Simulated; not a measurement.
**Electric field gradients in MgSe**

```
CELL_PARAMETERS angstrom
4.22147 0.00000 0.00000
-2.11073 3.65590 0.00000
0.00000 0.00000 6.81672
ATOMIC_POSITIONS crystal
Mg 0.66667 0.33333 0.49831
Mg 0.33333 0.66667 0.99831
Se 0.66667 0.33333 0.87669
Se 0.33333 0.66667 0.37669
```

Atoms are numbered in the order listed.

Structure from Materials Project entry mp-1018040 (possibly hypothetical), not relaxed further.

All numbers are computed: DFT, PBEsol, all-electron PAW with datasets made for the crystal, scalar-relativistic; DFT, PBEsol, PAW with the program's default frozen-core files, scalar-relativistic.

For the crystal-made all-electron datasets (AE datasets): a Γ-centred 7×7×4 k mesh, Fermi–Dirac smearing of 0.01 eV, cutoff 160 eV (chosen by the program for this cell), no spin polarisation. PAW takes a cutoff of 420 eV at this cell (files made with PBE, cores remade for this functional). The runs share mesh, smearing and spin set-up.

Vzz is the principal value of largest size of the traceless field-gradient tensor, in 10²¹ V/m², and η = (Vxx − Vyy)/Vzz with |Vzz| ≥ |Vyy| ≥ |Vxx|.

```tsv
site	site symmetry	Vzz (η), AE datasets	Vzz (η), PAW
Mg1	3m.	0.08 (η = 0.00)	0.07 (η = 0.00)
Se3	3m.	-0.08 (η = 0.00)	-0.08 (η = 0.00)
```

Of two timed runs behind this (inputs of 4 atoms), the shorter needed 30 s of wall time and the longer 58 s, on one thread of Arm Neoverse V1. Launch command: `dft run input.yaml --threads 1 --pin off --max-ram 6144MiB --backend cpu --events-out ev --progress --plain --runs-dir out`. The hosts were shared, and the program was a development build.
